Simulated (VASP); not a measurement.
Write the native input for VASP 6.6.1 that does the following.

```
Task                   : single point
Functional             : PBE
Potentials or basis    : VASP PAW PBE potentials, release 64 (Ca_sv, O, H)
Cutoff                 : 520 eV
k mesh                 : 9 × 9 × 6
Occupations            : fermi-dirac, width 0.05 eV
Spin                   : no spin polarisation
Further INCAR settings : ALGO = Normal; EDIFF = 1e-07; NBANDS = 20
```

The structure of CaH2O2 (Portlandite) lies in POSCAR:

```
CaH2O2
1.0
    3.5890000000      0.0000000000      0.0000000000
   -1.7945000000      3.1081651742      0.0000000000
    0.0000000000      0.0000000000      4.9110000000
Ca O H
1 2 2
Direct
    0.0000000000      0.0000000000      0.0000000000
    0.6666666667      0.3333333333      0.2341000000
    0.3333333333      0.6666666667      0.7659000000
    0.6666666667      0.3333333333      0.4285000000
    0.3333333333      0.6666666667      0.5715000000
```

These files were run (other wordings do the same):

INCAR

```
SYSTEM = CaH2O2
PREC = Accurate
ENCUT = 520
EDIFF = 1E-7
ISMEAR = -1
SIGMA = 0.05
LREAL = .FALSE.
LASPH = .TRUE.
NELM = 60
ALGO = Normal
ISIF = 2
LWAVE = .FALSE.
LCHARG = .FALSE.
GGA = PE
NBANDS = 20
```

KPOINTS

```
Automatic mesh
0
G
  9 9 6
  0 0 0
```

Potentials or basis: VASP PAW PBE potentials, release 64 (Ca_sv, O, H).

The run is started by

```sh
$ cat potpaw_PBE.64/Ca_sv/POTCAR potpaw_PBE.64/O/POTCAR potpaw_PBE.64/H/POTCAR > POTCAR
$ mpirun -np 1 vasp_std > vasp.out
```

Results of the run:

The pressure is 3.1 GPa, the largest force is 0.948 eV/Å and the band gap on the k mesh is 4.25 eV, direct.

Caveat: an odd mesh through Γ misses points on the zone boundary, where band edges often lie.

It took 45 s on 1 thread of AMD EPYC 9R45 (Zen 5) (shared host), peak memory 0.19 GiB.
